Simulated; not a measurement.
How the vibrations of SnAs change with volume

The calculation used DFT LDA, scalar-relativistic, plane waves, PAW. Settings: 420 eV plane-wave cutoff, Γ-centred 12×12×12 mesh, Fermi-Dirac smearing of 0.15 eV. No spin polarisation. Phonons by linear response, acoustic sum rule imposed.

Equilibrium structure at this level:
```
Sn As
1.0
     0.00000    2.83592    2.83592
     2.83592    0.00000    2.83592
     2.83592    2.83592    0.00000
Sn As
1 1
Direct
  0.00000 0.00000 0.00000
  0.50000 0.50000 0.50000
```

In a metal, frequencies depend on the k mesh and the smearing, soft modes most.

Cells at 0.98 and 1.02 times the equilibrium volume were relaxed in shape and atoms as far as symmetry leaves them free; γ = −d ln ν / d ln V, modes matched by rank.

Problem. Give the optical frequencies at Γ (cm⁻¹) at the three volumes and the mode Grüneisen parameters.

Solution.
```json
{"0.98 V": "105", "V": "95", "1.02 V": "86", "γ": "5.01", "degeneracy": "3"}
```

Problem. What pressures hold the two strained cells, and what bulk modulus follows?

Solution. 1.62 GPa at 0.98 V and -1.44 GPa at 1.02 V, so B = −dP/d ln V ≈ 77 GPa.

Wall times, where recorded: LDA single point (2 runs, 2 atoms), 3.5 to 4.1 s each; LDA cell relaxation (2 atoms), 23 s; LDA phonon run (3 runs), 43 to 49 s each. They ran on one thread of AMD EPYC (Zen 3) or Arm Neoverse V1. Each time covers all that its run computed. The hosts were shared with other jobs. The program was a development build.
